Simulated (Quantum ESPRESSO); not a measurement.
LiPb:

```
Pb Li
1.0
     2.49350    1.43962    2.06267
    -2.49350    1.43962    2.06267
     0.00000   -2.87925    2.06267
Pb Li
1 1
Direct
  0.00000 0.00000 0.00000
  0.50000 0.50000 0.50000
```

```yaml
Program: Quantum ESPRESSO 7.5
Task: single point
Functional: PBE
Potentials_or_basis: SSSP 1.3 efficiency PBE
Cutoff: 748 eV
Density_cutoff: 5987 eV
k_mesh: 8 × 8 × 8
Occupations: fermi-dirac, width 0.05 eV
Spin: no spin polarisation
```

On this cell: pressure 0.8 GPa; largest force under 0.003 eV/Å; band gap on the k mesh none (metal or under the smearing width).

The same run follows on a disturbed copy (atoms moved at random, drawn with an rms of 0.05 Å):

```
Pb Li
1.0
     2.49350    1.43962    2.06267
    -2.49350    1.43962    2.06267
     0.00000   -2.87925    2.06267
Pb Li
1 1
Direct
  0.99630 0.99446 0.99675
  0.49442 0.50779 0.50616
```

Q: What does the disturbed cell give?

A: The energy (extrapolated to zero smearing) moves by +1.3 meV/atom; pressure 0.9 GPa; largest force 0.088 eV/Å; band gap on the k mesh none (metal or under the smearing width).

Forces on the atoms (eV/Å):
```
Pb  -0.060 -0.017  0.062
Li   0.060  0.017 -0.062
```

Stress tensor (GPa, compression positive):
```
 0.95  0.03  0.00
 0.03  0.92 -0.01
 0.00 -0.01  0.70
```

Cost: of two timed runs behind this (PBE single point; inputs of 2 atoms), the shorter took 49 s of wall time and the longer 2.7 min, on one thread of Arm Neoverse V1. Launch command: `OMP_NUM_THREADS=1 pw.x -in pw.in > pw.out`. The hosts were shared with other jobs.
